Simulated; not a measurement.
**Na₂CdGe₂S₆: Coordination and Na-23 quadrupole coupling**

Cell: a refined structure from the COD, ions relaxed with PBE at fixed cell.

Space group Cc (No. 9); a = 7.3120, b = 12.6720, c = 11.5280 Å, β = 98.87°.

```
site  Wyckoff  site symmetry       x       y       z
 Na1       4a              1  0.6258  0.3006  0.2837
 Na3       4a              1  0.5191  0.0074  0.6495
  Cd       4a              1  0.6879  0.7505  0.4416
 Ge7       4a              1  0.5658  0.3602  0.6625
 Ge9       4a              1  0.8760  0.0242  0.4150
 S11       4a              1  0.6114  0.9449  0.4236
 S13       4a              1  0.1376  0.9325  0.4952
 S15       4a              1  0.3670  0.6881  0.4700
 S17       4a              1  0.9094  0.0009  0.7230
 S19       4a              1  0.3940  0.2165  0.6369
 S21       4a              1  0.3299  0.8434  0.7810
```

One atom of each set is listed; the run and its k-mesh use a cell of 22 atoms with edges of 7.32, 7.32, 11.53 Å.

The numbers come from a DFT calculation (PBE, plane waves and PAW, scalar-relativistic, 420 eV cutoff, Γ-centred 5×5×3 k-points, Fermi–Dirac smearing 0.02 eV).

Q(Na-23) = 104.0 mb.

Q: Rank these Na sites by |C_Q|, smallest first.
A. Na3: 6 S at 2.80–3.21 Å
B. Na1: 5 S at 2.79–3.00 Å

A: A (0.778 MHz, η = 0.67), B (1.05 MHz, η = 0.91).

Like point charges on the first shell alone (each adding as 1/d³) would put Na3 above Na1: the covalent part of each bond and the atoms beyond the first shell count as well.

Run time: the run behind this (22 atoms in its input) took 12 min of wall time on one thread of Arm Neoverse V1. Command: `dft run input.yaml --threads 1 --pin off --max-ram 3072MiB --backend cpu --events-out ev --progress --plain --runs-dir out`. The host was shared, and the program was a development build.
